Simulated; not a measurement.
The system is CsMg3.

```
CELL_PARAMETERS angstrom
3.75260 0.00000 0.00000
0.00000 4.90076 0.00000
0.00000 0.00000 8.43452
ATOMIC_POSITIONS crystal
Cs 0.50000 0.00000 0.13759
Mg 0.50000 0.50000 0.74904
Mg 0.00000 0.50000 0.44918
Mg 0.00000 0.00000 0.66419
```

The cell comes from a database or a generator and needn't be the stable form of this composition.

| Property | Result |
| --- | --- |
| Program | unnamed code |
| Task | relaxation of cell and atoms |
| Functional | LDA |
| Potentials or basis | built-in PAW |
| Cutoff | 420 eV (not typed: the program's choice for these potentials) |
| k mesh | 5 × 5 × 3 |
| Occupations | fermi-dirac, width 0.05 eV |
| Spin | no spin polarisation |

At the start: volume 38.78 Å³/atom.

**Question.** How do energy, volume and symmetry change on relaxing?

**Answer.** It ends after 9 steps and the volume is 33.90 Å³/atom (-12.6 %); space group Pmm2 (No. 25, to 0.05 Å).

Step by step:
```csv
step,energy change (eV),largest force (eV/Å),volume (Å³)
1,0.0000,0.0922,155.12
2,-0.0614,0.0503,149.18
3,-0.1113,0.0250,137.70
4,-0.1190,0.0741,136.21
5,-0.1260,0.0451,135.60
6,-0.1260,0.0347,135.56
7,-0.1265,0.0015,135.42
8,-0.1266,0.0041,135.61
9,-0.1265,0.0041,135.61
```

Final structure:
```
Cs Mg
1.0
     3.50297    0.00000    0.00000
     0.00000    5.01748    0.00000
     0.00000    0.00000    7.71570
Cs Mg
1 3
Cartesian
  1.7515 0.0000 1.0639
  1.7515 2.5087 5.8560
  0.0000 2.5087 3.4200
  0.0000 0.0000 5.0915
```

Caveat: the plane-wave basis is chosen anew once the cell has moved, so the energies of steps on either side of that aren't comparable; the PAW data sets come from PBE, with cores solved anew for the run's functional, which leaves a small shift of forces and pressure.

The LDA cell relaxation behind this (4 atoms in its input) took 31 s on 2 threads of Arm Neoverse V2, with a peak memory of 0.38 GiB. Command: `dft run input.yaml --threads 2 --pin off --max-ram 5632MiB --backend cpu --events-out ev --progress --plain --runs-dir out`. The host was shared with other jobs. The program was a development build.
